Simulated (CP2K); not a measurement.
Input of a CP2K 2026.2 run:

hfos_bands.inp

```
&GLOBAL
  PROJECT hfos_bands
  RUN_TYPE ENERGY_FORCE
  PRINT_LEVEL LOW
&END GLOBAL
&FORCE_EVAL
  METHOD QS
  STRESS_TENSOR ANALYTICAL
  &DFT
    BASIS_SET_FILE_NAME BASIS_MOLOPT_UZH
    POTENTIAL_FILE_NAME POTENTIAL_UZH
    &MGRID
      CUTOFF 675
      REL_CUTOFF 60
      NGRIDS 5
    &END MGRID
    &QS
      METHOD GPW
      EPS_DEFAULT 1.0E-10
    &END QS
    &KPOINTS
      SCHEME MONKHORST-PACK 8 8 8
      GAMMA_CENTERED T
      SYMMETRY T
      SYMMETRY_BACKEND SPGLIB
    &END KPOINTS
    &SCF
      SCF_GUESS ATOMIC
      EPS_SCF 1.0E-6
      MAX_SCF 100
      ADDED_MOS 16
      CHOLESKY OFF
      EPS_EIGVAL 1.0E-7
      &DIAGONALIZATION ON
        ALGORITHM STANDARD
      &END DIAGONALIZATION
      &MIXING ON
        METHOD BROYDEN_MIXING
        ALPHA 0.4
        BETA 1.5
        NBUFFER 8
      &END MIXING
      &SMEAR ON
        METHOD FERMI_DIRAC
        ELECTRONIC_TEMPERATURE [K] 580.226
      &END SMEAR
    &END SCF
    &XC
      &XC_FUNCTIONAL
        &GGA_X_PBE_SOL
        &END GGA_X_PBE_SOL
        &GGA_C_PBE_SOL
        &END GGA_C_PBE_SOL
      &END XC_FUNCTIONAL
    &END XC
    &PRINT
      &KPOINTS ON
      &END KPOINTS
      &MULLIKEN ON
      &END MULLIKEN
      &MO ON
        ENERGIES T
        OCCUPATION_NUMBERS T
        &EACH
          QS_SCF 0
        &END EACH
        ADD_LAST NUMERIC
      &END MO
      &LOWDIN ON
      &END LOWDIN
      &HIRSHFELD ON
        SHAPE_FUNCTION DENSITY
      &END HIRSHFELD
      &BAND_STRUCTURE
        FILE_NAME bands.bs
        ADDED_MOS 4
        &KPOINT_SET
          UNITS B_VECTOR
          NPOINTS 6
          SPECIAL_POINT GAMMA 0.00000000 0.00000000 0.00000000
          SPECIAL_POINT X 0.00000000 0.50000000 0.00000000
          SPECIAL_POINT M 0.50000000 0.50000000 0.00000000
          SPECIAL_POINT GAMMA 0.00000000 0.00000000 0.00000000
          SPECIAL_POINT R 0.50000000 0.50000000 0.50000000
          SPECIAL_POINT X 0.00000000 0.50000000 0.00000000
        &END KPOINT_SET
        &KPOINT_SET
          UNITS B_VECTOR
          NPOINTS 6
          SPECIAL_POINT M 0.50000000 0.50000000 0.00000000
          SPECIAL_POINT R 0.50000000 0.50000000 0.50000000
        &END KPOINT_SET
      &END BAND_STRUCTURE
    &END PRINT
  &END DFT
  &SUBSYS
    &CELL
      ABC 3.2390000000 3.2390000000 3.2390000000
      ALPHA_BETA_GAMMA 90.0000000000 90.0000000000 90.0000000000
      PERIODIC XYZ
    &END CELL
    &COORD
      Os  1.6195000000 1.6195000000 1.6195000000
      Hf  0.0000000000 0.0000000000 0.0000000000
    &END COORD
    &KIND Os
      BASIS_SET TZVP-MOLOPT-PBE-GTH-q16
      POTENTIAL GTH-PBE-q16
    &END KIND
    &KIND Hf
      BASIS_SET TZVP-MOLOPT-PBE-GTH-q12
      POTENTIAL GTH-PBE-q12
    &END KIND
    &PRINT
      &ATOMIC_COORDINATES ON
      &END ATOMIC_COORDINATES
      &CELL ON
      &END CELL
      &SYMMETRY ON
      &END SYMMETRY
    &END PRINT
  &END SUBSYS
  &PRINT
    &FORCES ON
    &END FORCES
    &STRESS_TENSOR ON
    &END STRESS_TENSOR
  &END PRINT
&END FORCE_EVAL
```

Potentials or basis: POTENTIAL_UZH Os GTH-PBE-q16, Hf GTH-PBE-q12; TZVP-MOLOPT-PBE-GTH basis.

Launch:

```bash
$ OMP_NUM_THREADS=1 cp2k.psmp -i hfos_bands.inp -o hfos_bands.out
```

(1) What does it give for the band gap on the k mesh?

(2) What does it give for the Hirshfeld charges?

## Answers

(1) none (metal or under the smearing width).

(2) Os -0.11; Hf +0.11 e.

Caveat: spin-orbit coupling is left out, which moves the levels of the heavy elements; the basis of atomic orbitals isn't converged, which shifts pressures, moduli and gaps.

Cost: the PBEsol band structure behind this (2 atoms in its input) needed 52 s on one thread of Arm Neoverse V2. The host was shared with other jobs, which can slow a run.
